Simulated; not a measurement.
**Structure relaxation of CaSn**

All numbers below come from DFT PBE, scalar-relativistic, plane waves, PAW. Cutoff 420 eV, Γ-centred k mesh, Gaussian smearing, no spin polarisation in the final step.

A relaxed cell is given with its space group left out.

```yaml
crystal:
  lattice:
    - [2.40594, -5.80436, 0.00000]
    - [2.40594, 5.80436, 0.00000]
    - [0.00000, 0.00000, 4.39822]
  atoms:
    - { symbol: Ca, position: [0.13378, 0.86622, 0.75000] }
    - { symbol: Ca, position: [0.86622, 0.13378, 0.25000] }
    - { symbol: Sn, position: [0.41466, 0.58534, 0.75000] }
    - { symbol: Sn, position: [0.58534, 0.41466, 0.25000] }
```

Formation energies are uncorrected and refer to the elements' standard structures at the same level.

(1) What space group does it have?

(2) How far does it lie from the elements in energy?

(3) Is it a metal?

Results:

(1) Cmcm (No. 63). Conventional cell: a = 4.812 Å, b = 11.609 Å, c = 4.398 Å. Ca is coordinated by 7 Sn at 3.26–3.50 Å and 2 Ca at 3.81 Å (next Ca at 4.23 Å); Sn has 2 Sn at 2.96 Å and 7 Ca at 3.26–3.50 Å.

(2) -0.65 eV/atom.

(3) Yes, bands cross the Fermi level on the 10×10×10 mesh.

The final run used a 10×10×10 mesh on its 4-atom cell and 0.10 eV smearing. The k mesh leaves about 4 meV/atom of noise in metals.

Cost: 2 runs of about 3.1 core-minutes in all, on Arm Neoverse V2 (shared hosts).